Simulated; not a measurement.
## LaB2Rh3: Nb on a B site

Computed with a plane-wave PAW code (scalar-relativistic, PAW set soft_2): PBEsol, no spin polarisation, 420 eV cutoff, k-mesh 4×4×4 shifted by half a step.

The relaxed host crystal (no gap at this level of theory):

```
La B Rh
1.0
     5.43309    0.00000    0.00000
    -2.71655    4.70520    0.00000
     0.00000    0.00000    3.13446
La B Rh
1 2 3
Direct
  0.00000 0.00000 0.00000
  0.33333 0.66667 0.00000
  0.66667 0.33333 0.00000
  0.50000 0.00000 0.50000
  0.50000 0.50000 0.50000
  0.00000 0.50000 0.50000
```

Supercell of 18 atoms, rows of the matrix [[0,1,-1],[1,0,-1],[-1,-1,-1]] times the cell vectors; Nb on a B site at (0.333, 0.667, 0.000) in fractions of the cell above. Atoms are relaxed at the host's cell. The cell loses 1 of its 6 B, so this is a heavily doped crystal.

Distances from the Nb atom (Å), by shell of the perfect crystal:

```csv
shell,perfect crystal,"relaxed, charge 0"
6 Rh,2.22,2.53
```

```
charge  gap of the cell on the mesh (eV)
     0                              0.00
```

No formation energy is given, since most atoms moved, so the host may distort by itself.

Caveats: most atoms moved far, the host may distort by itself; small supercell, so energies and levels can be off by tenths of an eV; the atoms kept the symmetry of the start, so a distorted state could lie lower.

Wall-clock times, where recorded: PBEsol single point (18 atoms), 2.9 s; PBEsol cell relaxation (6 atoms), 7.7 s; PBEsol relaxation (18 atoms), 51 s. They ran on 8 threads of Arm Neoverse V2. Each time covers all that its run computed. The machines were shared, so the times are rough. The program was a development build.
